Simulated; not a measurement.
A first try at a check of PAW against all-electron LAPW of AlP, space group F-43m, using the program, Python API.

The cells in order, each with its output:

```python
import dft
import numpy as np
import pandas as pd
```

```python
def count_gap(report):
    # lowest empty less highest filled band, counting bands; zero where they overlap
    return max(report.get("gap_by_band_count_ev") or 0.0, 0.0)
```

```python
vectors = np.array([
    [0.0, 2.7255, 2.7255],
    [2.7255, 0.0, 2.7255],
    [2.7255, 2.7255, 0.0],
])
xtal = (
    dft.Lattice.of(vectors)
    .atom("Al", (0.0, 0.0, 0.0))
    .atom("P", (0.25, 0.25, 0.25))
)
```

```python
setup = (
    xtal.calculation()
    .functional(dft.Functional.PBE)
    .kpoints(6, 6, 6)
    .occupations("fermi_dirac", width=0.01)
    .scf(tolerance=1e-10)
    .stress()
    .forces()
    .band_table()
)
variants = {
    "PAW": setup.pseudopotentials("paw"),
    "LAPW": setup.pseudopotentials("all_electron", lapw=True),
}
# totals differ by the cores that each treatment holds, so compare what does not depend on them
row = []
for label, variant in variants.items():
    report = variant.run().report
    levels = np.array(report["eigenvalues_ev"][0]) - report["fermi_energy_ev"]
    print(label, "levels at the first k-point near E_F:", np.round(levels[np.abs(levels) < 5], 3))
    rows.append((label, report["n_electrons"], np.trace(report["stress_gpa"]) / 3, count_gap(report)))
print(pd.DataFrame(rows, columns=["treatment", "electrons in bands", "P GPa", "gap by band count eV"]).round(4).to_string(index=False))
```

    DeckWarning: basis.ecutwfc = 420 eV, auto-derived from the records' recommended cutoffs: set by Al (normal level)
    PAW levels at the first k-point near E_F: [-0.784 -0.784 -0.784  2.565  3.783  3.783  3.783]
    Traceback (most recent call last):
      File "<cell 4>", line 21, in <module>
        rows.append((label, report["n_electrons"], np.trace(report["stress_gpa"]) / 3, count_gap(report)))
        ^^^^
    NameError: name 'rows' is not defined. Did you mean: 'row'?

Why does it end like this?

The fault: a variable's name is misspelt. Mended:

```diff
--- before
+++ after
@@
 # totals differ by the cores that each treatment holds, so compare what does not depend on them
-row = []
+rows = []
 for label, variant in variants.items():
```

Notebook, run cell by cell (the value of a cell's last expression is shown):

(earlier cells as before)

**Cell 4**
```python
setup = (
    xtal.calculation()
    .functional(dft.Functional.PBE)
    .kpoints(6, 6, 6)
    .occupations("fermi_dirac", width=0.01)
    .scf(tolerance=1e-10)
    .stress()
    .forces()
    .band_table()
)
variants = {
    "PAW": setup.pseudopotentials("paw"),
    "LAPW": setup.pseudopotentials("all_electron", lapw=True),
}
# totals differ by the cores that each treatment holds, so compare what does not depend on them
rows = []
for label, variant in variants.items():
    report = variant.run().report
    levels = np.array(report["eigenvalues_ev"][0]) - report["fermi_energy_ev"]
    print(label, "levels at the first k-point near E_F:", np.round(levels[np.abs(levels) < 5], 3))
    rows.append((label, report["n_electrons"], np.trace(report["stress_gpa"]) / 3, count_gap(report)))
print(pd.DataFrame(rows, columns=["treatment", "electrons in bands", "P GPa", "gap by band count eV"]).round(4).to_string(index=False))
```
Output:
```text
DeckWarning: basis.ecutwfc = 420 eV, auto-derived from the records' recommended cutoffs: set by Al (normal level)
PAW levels at the first k-point near E_F: [-0.784 -0.784 -0.784  2.565  3.783  3.783  3.783]
LAPW levels at the first k-point near E_F: [-0.784 -0.784 -0.784  2.559  3.78   3.78   3.78 ]
treatment  electrons in bands  P GPa  gap by band count eV
      PAW                 8.0 2.7793                1.5687
     LAPW                24.0 2.7234                1.5684
```

Semilocal gaps usually lie well under measured ones. The computed bands are complete only to about 3.8 eV above the Fermi level. Of the deposited cell: the entry's cell lengths or inner coordinates differ somewhat from later room-temperature determinations. In a crystal with a gap the Fermi level's place inside it depends on smearing and mesh. The starting cell is as deposited in a crystallographic database; the results hold for this polymorph, which needn't be the stable one. Levels are Kohn-Sham eigenvalues on this mesh. Warnings are shown shortened and without file and line. Pressure is positive in compression; the treatments may keep other shells as core, so totals and counts of electrons can differ. Finished in 6.4 s on 1 thread of Intel(R) Xeon(R) Processor @ 2.30GHz, with other jobs on the host, peak memory 0.55 GiB.
